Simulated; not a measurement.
# CsH, space group Pm-3m: a calculation of the elastic constants

Run with an electronic-structure code, Python API.

Input file `csh.cif`:
```cif
data_CsH
_cell_length_a 3.818409
_cell_length_b 3.818409
_cell_length_c 3.818409
_cell_angle_alpha 90.00000
_cell_angle_beta 90.00000
_cell_angle_gamma 90.00000
_symmetry_space_group_name_H-M 'P 1'
_symmetry_Int_Tables_number 1
loop_
_symmetry_equiv_pos_as_xyz
'x, y, z'
loop_
_atom_site_label
_atom_site_type_symbol
_atom_site_fract_x
_atom_site_fract_y
_atom_site_fract_z
Cs1 Cs    0.000000    0.000000    0.000000
H2 H    0.500000    0.500000    0.500000
```

The script, `elastic_csh.py`:
```python
"""Elastic constants of CsH."""

from dataclasses import replace

import dft as az
from ase.io import read
import numpy as np

SMEARING = "fixed"
MESH = (5, 5, 5)
CUTOFF_EV = 450

atoms = read("csh.cif")
structure = az.Crystal.from_ase(atoms)

model = (
    structure.calculation()
    .occupations(SMEARING)
    .functional(az.Functional.PBE)
    .kpoints(*MESH)
    .basis(CUTOFF_EV)
)
# relax, then strain
rest = model.relax(cell=True, max_steps=30).run(threads=1, pin="off").lattice
relaxed = az.Crystal(lattice=az.Lattice.of(rest.cell_ang))
for site in rest.sites:
    relaxed = relaxed.atom(site.symbol, site.position_frac)
model = replace(model, crystal=relaxed)
print("relaxed volume {:.3f} A^3".format(abs(np.linalg.det(rest.cell_ang))))
outcome = model.elastic(az.ElasticMode.RELAXED_ION, amplitude=0.003).run(threads=1, pin="off")
elastic = outcome.elastic

print("C_ij (GPa), Voigt order xx yy zz yz xz xy")
for row in elastic.c_gpa:
    print(" ".join(f"{value:8.1f}" for value in row))
m = elastic.moduli
anisotropy = 5 * m.g_voigt_gpa / m.g_reuss_gpa + m.k_voigt_gpa / m.k_reuss_gpa - 6
print(f"Voigt K {m.k_voigt_gpa:.1f} G {m.g_voigt_gpa:.1f}; Reuss K {m.k_reuss_gpa:.1f} G {m.g_reuss_gpa:.1f}; universal anisotropy index {anisotropy:.3f}")
print("smallest eigenvalue of C:", round(elastic.stability.min_eigenvalue_gpa, 1), "GPa; stable:", elastic.stability.stable)
S = np.linalg.inv(elastic.c_gpa)
print("Young modulus along x, y, z (GPa):", np.round(1 / np.diag(S)[:3], 1))
print("linear compressibility along x, y, z (1/TPa):", np.round(1000 * S[:3, :3].sum(axis=1), 2))
```

```console
$ python elastic_csh.py
relaxed volume 57.236 A^3
C_ij (GPa), Voigt order xx yy zz yz xz xy
    38.9     -1.8     -1.8     -0.0     -0.0      0.0
    -1.8     38.9     -1.8     -0.0     -0.0      0.0
    -1.8     -1.8     38.9      0.0      0.0      0.0
     0.0     -0.0     -0.0      3.7      0.0     -0.0
    -0.0      0.0      0.0      0.0      3.7      0.0
    -0.0     -0.0     -0.0     -0.0      0.0      3.7
Voigt K 11.8 G 10.4; Reuss K 11.8 G 5.5; universal anisotropy index 4.395
smallest eigenvalue of C: 3.7 GPa; stable: True
Young modulus along x, y, z (GPa): [38.7 38.7 38.7]
linear compressibility along x, y, z (1/TPa): [28.28 28.28 28.28]
```

What to keep in mind:
- A positive definite tensor excludes instabilities under uniform strain alone; phonons elsewhere in the zone can still be imaginary.
- The structure comes from a database of computed cells and needn't be a stable or known phase.
- The constants belong to the cell that was strained; where it wasn't relaxed first it may be under stress.
- It ran for 14 s on 1 thread of Intel(R) Xeon(R) Platinum 8488C (Sapphire Rapids), on a shared host, peak memory 0.47 GiB.

(Lines on the test bed's own set-up are left out of the output.)
